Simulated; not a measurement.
# TiNi (Pm-3m): further runs, part 2 of 2

### 4 Single point, PBE, collinear spin, ferromagnetic start

Input file input.yaml:

```yaml
crystal:
  lattice:
    - [2.98806613, 0.0, 0.0]
    - [0.0, 2.98806613, 0.0]
    - [0.0, 0.0, 2.98806613]
  atoms:
    - { symbol: Ni, position: [0.0, 0.0, 0.0], spin: 1.0 }
    - { symbol: Ti, position: [0.5, 0.5, 0.5], spin: 1.0 }
hamiltonian:
  xc: pbe
  pseudopotentials: { kind: paw }
magnetization:
  spin_polarized: true
kpoints:
  mp_grid: { grid: [9, 9, 9] }
scf:
  occupations: { method: gaussian, width: 0.023 }
output:
  forces: true
  stress: true
  eigenvalues: true
```

Potentials or basis: built-in PAW.

Launch:

```
$ dft run input.yaml --threads 2 --pin off --max-ram 5632MiB --backend cpu --events-out ev --progress --plain --runs-dir out
```

Output:

```text
Warning: RAYON_NUM_THREADS=2 ignored (pool sized by the plan → 2); use --threads N
Engine: dft, x86_64-unknown-linux-gnu
Pseudopotentials: kind: paw
Pseudopotential: Ni, paw, valence charge 18, recommended cutoff 420 eV (normal), Ni.paw
Pseudopotential: Ti, paw, valence charge 12, recommended cutoff 420 eV (normal), Ti.paw
Functional definition: PBE
  parameter kappa = 0.804
  parameter beta = 0.06672455060314922
  exchange = pbe_x(kappa = kappa, mu = beta*pi^2/3)
  correlation = pbe_c(beta = beta)
Crystal: 2 atoms, lattice volume = 26.679 Å³
Basis set: ecut = 420 eV, 485 PW (Γ), exchange–correlation on 40×40×40 points (8 copies of the dense FFT grid, shifted against one another)
Bands: 20, of which v1, the nominal top of the filled ones, is band 15 counted from 1 (14 counted from 0)
Symmetry: 48 space group operations
Space group: Pm-3m (ITA 221), of the structure as read, at distance tolerance 3.0e-5 Å
Magnetic group: BNS 221.92 (UNI 1594), of the structure as read, at distance tolerance 3.0e-5 Å
k-points: 35 of 729
Non-local potential: Ni, projectors of the file, l = 0: 3, l = 1: 2, l = 2: 3, l = 3: 1
Non-local potential: Ti, projectors of the file, l = 0: 3, l = 1: 2, l = 2: 3, l = 3: 1
PAW form: soft (Blöchl's): semilocal exchange-correlation on the pseudo side does not see the compensation charge
PAW one-centre angular grid: Ni, 590 points (default); XC on 64 Gauss nodes
PAW one-centre angular grid: Ti, 590 points (default); XC on 64 Gauss nodes
Initial density: superposition of atomic densities (chi_scale 0.1, normalization cell)
Starting moments: Σ|m| = 2 μB on 2 of 2 sites
Initial wavefunctions: pseudopotential atomic-orbital guess
Functional: x = pbe(κ = 0.804, μ = 0.2195149727645171), c = pbe(β = 0.06672455060314922)
SCF iter   1: F=—  HF=-8339.895543 eV  |F-HF|=—  |Δ(HF+E_count)|=         —  Δρ=1.01e-1 (↑1.01e-1 ↓4.90e-2)  dr2=1.39e0  dr2_m=1.23e0  M=0.480 μB ∫|m|=0.485 μB  β_m=0.30  ethr=3.10e-3  ⟨swp⟩=3.5  Hψ=5254  notcnv=0
Mixer restart at iter 1: flushing history
preconditioner: auto → none  [insulator: Δε(μ)=0.067 eV  Ē_g=5.188 eV  σ=0.023 eV  W_gap=0.66  n_scr=6 (ndim 8)  ℏωp=26.9 eV  f_vac=0.000  D(μ)=1.99/eV (n_scr^D=26)  ε∞_Penn≈27.9]
SCF iter   2: F=—  HF=-8339.280549 eV  |F-HF|=—  |Δ(HF+E_count)|=   6.15e-1  Δρ=6.13e-2 (↑4.75e-2 ↓6.13e-2)  dr2=3.18e-1  dr2_m=6.68e-1  M=0.496 μB ∫|m|=0.498 μB  β_m=0.46  ethr=3.10e-3  ⟨swp⟩=3.1  Hψ=3015  notcnv=0  defer=41
SCF iter   3: F=—  HF=-8340.080143 eV  |F-HF|=—  |Δ(HF+E_count)|=   8.00e-1  Δρ=5.75e-2 (↑5.75e-2 ↓2.36e-2)  dr2=9.00e-1  dr2_m=1.91e-1  M=0.414 μB ∫|m|=0.418 μB  β_m=0.42  ethr=1.06e-3  ⟨swp⟩=3.4  Hψ=3047  notcnv=0  defer=41
SCF iter   4: F=—  HF=-8339.941628 eV  |F-HF|=—  |Δ(HF+E_count)|=   1.39e-1  Δρ=3.58e-2 (↑1.04e-2 ↓3.58e-2)  dr2=3.22e-1  dr2_m=7.29e-2  M=0.414 μB ∫|m|=0.415 μB  β_m=0.42  ethr=1.06e-3  ⟨swp⟩=2.7  Hψ=2918  notcnv=0  defer=43
SCF iter   5: F=—  HF=-8340.070222 eV  |F-HF|=—  |Δ(HF+E_count)|=   1.29e-1  Δρ=1.66e-2 (↑3.84e-3 ↓1.66e-2)  dr2=7.25e-2  dr2_m=1.35e-2  M=0.361 μB ∫|m|=0.362 μB  β_m=0.68  ethr=1.06e-3  ⟨swp⟩=2.1  Hψ=2194  notcnv=0  defer=43
SCF iter   6: F=—  HF=-8340.090073 eV  |F-HF|=—  |Δ(HF+E_count)|=   1.99e-2  Δρ=1.13e-3 (↑7.40e-4 ↓1.13e-3)  dr2=6.50e-5  dr2_m=1.98e-4  M=0.349 μB ∫|m|=0.349 μB  β_m=0.75  ethr=2.42e-4  ⟨swp⟩=2.1  Hψ=2255  notcnv=0  defer=44
SCF iter   7: F=—  HF=-8340.090099 eV  |F-HF|=—  |Δ(HF+E_count)|=   2.58e-5  Δρ=7.18e-4 (↑1.43e-4 ↓7.18e-4)  dr2=1.51e-4  dr2_m=2.30e-5  M=0.351 μB ∫|m|=0.351 μB  β_m=0.88  ethr=2.17e-7  ⟨swp⟩=2.0  Hψ=2592  notcnv=0  defer=44
SCF iter   8: F=—  HF=-8340.090121 eV  |F-HF|=—  |Δ(HF+E_count)|=   2.20e-5  Δρ=1.58e-4 (↑4.43e-5 ↓1.58e-4)  dr2=3.33e-6  dr2_m=2.29e-6  M=0.351 μB ∫|m|=0.351 μB  β_m=0.81  ethr=2.17e-7  ⟨swp⟩=2.0  Hψ=1872  notcnv=0  defer=44
SCF iter   9: F=—  HF=-8340.090126 eV  |F-HF|=—  |Δ(HF+E_count)|=   4.82e-6  Δρ=4.71e-5 (↑4.71e-5 ↓2.18e-5)  dr2=6.08e-7  dr2_m=1.42e-7  M=0.351 μB ∫|m|=0.351 μB  β_m=0.91  ethr=1.11e-8  ⟨swp⟩=2.0  Hψ=2060  notcnv=0  defer=44
SCF iter  10: F=—  HF=-8340.090126 eV  |F-HF|=—  |Δ(HF+E_count)|=   9.60e-8  Δρ=1.72e-5 (↑1.72e-5 ↓8.86e-6)  dr2=1.13e-7  dr2_m=1.07e-8  M=0.351 μB ∫|m|=0.351 μB  β_m=0.95  ethr=2.03e-9  ⟨swp⟩=1.5  Hψ=1539  notcnv=0  defer=44
SCF iter  11: F=—  HF=-8340.090126 eV  |F-HF|=—  |Δ(HF+E_count)|=   1.99e-8  Δρ=3.12e-6 (↑3.12e-6 ↓1.72e-6)  dr2=4.11e-9  dr2_m=2.99e-10  M=0.351 μB ∫|m|=0.351 μB  β_m=0.98  ethr=3.76e-10  ⟨swp⟩=1.6  Hψ=1533  notcnv=0  defer=44
SCF iter  12: F=-8340.090126 eV  HF=-8340.090126 eV  |F-HF|=9.46e-11  |Δ(HF+E_count)|=  7.24e-10  Δρ=4.04e-7 (↑4.04e-7 ↓3.46e-7)  dr2=1.08e-10  dr2_m=1.85e-12  M=0.351 μB ∫|m|=0.351 μB  ethr=1.37e-11  ⟨swp⟩=4.9  Hψ=4560  notcnv=0
SCF 1 converged in 12 iterations: F = -8340.090126 eV  dr2 = 1.08e-10
SCF converged after 12 iterations
Magnetization: 0.3511 μB (15.1756 up, 14.8244 down)
Absolute magnetization: 0.3511 μB (∫|ρ↑−ρ↓|, with the PAW one-centre terms)
Spin contamination: 0.0003 ħ² per cell (⟨S²⟩ above its minimum at these occupations)
Per-site moments (μB) at R_I (Å): [(0.14763724367952094, 1.0674432354167402), (0.14276438915465445, 1.0674432354167402)]
Free energy (F): -8340.090126 eV
Harris-Foulkes:  -8340.090126 eV  (|F-HF|=9.46e-11)
Internal energy: -8340.089833 eV  (E = F + TS)
E sigma→0 (E₀):  -8340.089979 eV
Entropy (-TS):   -0.000293 eV (-0.147 meV/atom)
Fermi energy:    16.506301 eV
--- Per-component energies (eV) ---
  E_band       = -446.020834
  E_kinetic    = 556.583457
  E_local      = -4571.011629  (includes V_loc(G=0)·N_el)
  E_nonlocal   = 640.755182
  E_hartree    = 1927.257674
  E_xc         = -183.470190
  E_vxc        = -232.894911  (∫ρ·V_xc dr)
  E_paw        = -2675.956070  (= ΣΔE_a)
  E_vpaw       = -693.969726  (= ΣTr[D̂ρ^β])
  E_aug_tail   = 0.000623  (compensation charges beyond the density's cutoff)
  E_ewald      = -4034.248881
  E_smearing   = -0.000293  (= −TS)
  E_closure    = 0.000000  (closes the sum)
  Σ components = -8340.090126   (vs F -8340.090126, Δ=0.00e0)
--- Forces (eV/Å), atoms counted from 1 ---
  atom   1  Ni    -0.00000000     0.00000000    -0.00000000
  atom   2  Ti     0.00000000     0.00000000     0.00000000
  max |Σ_I F_I| component: 2.43e-30 eV/Å
--- Stress (GPa, compression-positive) ---
        3.851005       0.000000       0.000000
        0.000000       3.851005       0.000000
        0.000000       0.000000       3.851005
  P = ⅓ Tr σ = 3.8510 GPa (38.510 kbar)
--- Band table (eV; the first three rows and the last of 70) ---
  k-point 0 ↑: bands = ["-87.1362", "-47.5194", "-47.5194", "-47.5194", "-40.6984", "-16.8097", "-16.8097", "-16.8097", "8.5904", "12.4985", "12.4985", "14.4550", "14.4550", "14.4550", "16.8616", "16.8616", "19.0357", "19.0357", "19.0357", "25.1112"]
  k-point 1 ↑: bands = ["-87.1361", "-47.5212", "-47.5192", "-47.5192", "-40.6945", "-16.8453", "-16.8071", "-16.8071", "8.8318", "12.5953", "12.5959", "14.4386", "14.4386", "14.4885", "16.7612", "16.8981", "18.7266", "18.7266", "18.9956", "24.0120"]
  k-point 2 ↑: bands = ["-87.1358", "-47.5258", "-47.5189", "-47.5189", "-40.6846", "-16.9348", "-16.8004", "-16.8004", "9.5256", "12.8244", "12.8675", "14.4013", "14.4013", "14.5764", "16.4779", "16.9040", "18.0749", "18.0749", "18.8911", "22.0908"]
  k-point 34 ↓: bands = ["-86.9735", "-47.3742", "-47.3742", "-47.3742", "-40.4702", "-16.8848", "-16.8845", "-16.8845", "13.6039", "13.7004", "13.7004", "14.2996", "14.3452", "14.3452", "15.4871", "15.4871", "19.5469", "19.5469", "22.8475", "23.3456"]
```

Run time: 3.4 s. Hardware: 2 threads of Intel Xeon Platinum 8259CL at 2.50GHz (Skylake/Cascade Lake), shared host; peak memory 0.39 GiB.

Results:

```
Free energy            : -8340.0901 eV
Pressure               : 3.9 GPa
Band gap on the k mesh : none (metal or under the smearing width)
Net moment             : 0.35 μB per cell
Absolute moment        : 0.35 μB per cell
Site moments           : Ni +0.15; Ti +0.14 μB
```

### 5 Single point, PBE, collinear spin, ferromagnetic start

Edit input.yaml of step 4 so:

```diff
@@ -16,3 +16,3 @@
 scf:
-  occupations: { method: gaussian, width: 0.023 }
+  occupations: { method: gaussian, width: 0.024 }
 output:
```

Launch:

```
$ dft run input.yaml --threads 2 --pin off --max-ram 5632MiB --backend cpu --events-out ev --progress --plain --runs-dir out
```

Wall time 3.1 s (2 threads of Intel Xeon Platinum 8259CL at 2.50GHz (Skylake/Cascade Lake), shared host); peak memory 0.4 GiB.

It converged, with:

```yaml
Free_energy: -8340.0901 eV
Pressure: 3.9 GPa
Band_gap_on_the_k_mesh: none (metal or under the smearing width)
Net_moment: 0.35 μB per cell
Absolute_moment: 0.35 μB per cell
Site_moments: Ni +0.15; Ti +0.14 μB
```

Levels at points of the mesh, in eV from the Fermi level:
Spin up:
```csv
k point,band 12,band 13,band 14,band 15,band 16,band 17,band 18,band 19
"(0.00, 0.00, 0.00)",-2.05,-2.05,-2.05,0.35,0.35,2.53,2.53,2.53
```
Spin down:
```tsv
k point	band 10	band 11	band 12	band 13	band 14	band 15	band 16	band 17	band 18	band 19
(0.00, 0.00, 0.00)	-3.84	-3.84	-1.96	-1.96	-1.96	0.54	0.54	2.67	2.67	2.67
```

### 6 Overview

```csv
smearing,gap on the mesh (eV),pressure (GPa),moment (μB)
gaussian 0.021 eV,none,3.9,0.35
gaussian 0.022 eV,none,3.9,0.35
gaussian 0.023 eV,none,3.9,0.35
gaussian 0.024 eV,none,3.9,0.35
```

Alike in all rows: task single point; level PBE; potentials or basis built-in PAW; spin collinear, ferromagnetic start; cell as given; k mesh 9 × 9 × 9; cutoff (eV) 420.

Every run on the cell as given and a fine mesh finds a metal.

Total energies depend on the potentials used, so only differences within one code and one set of settings carry meaning.
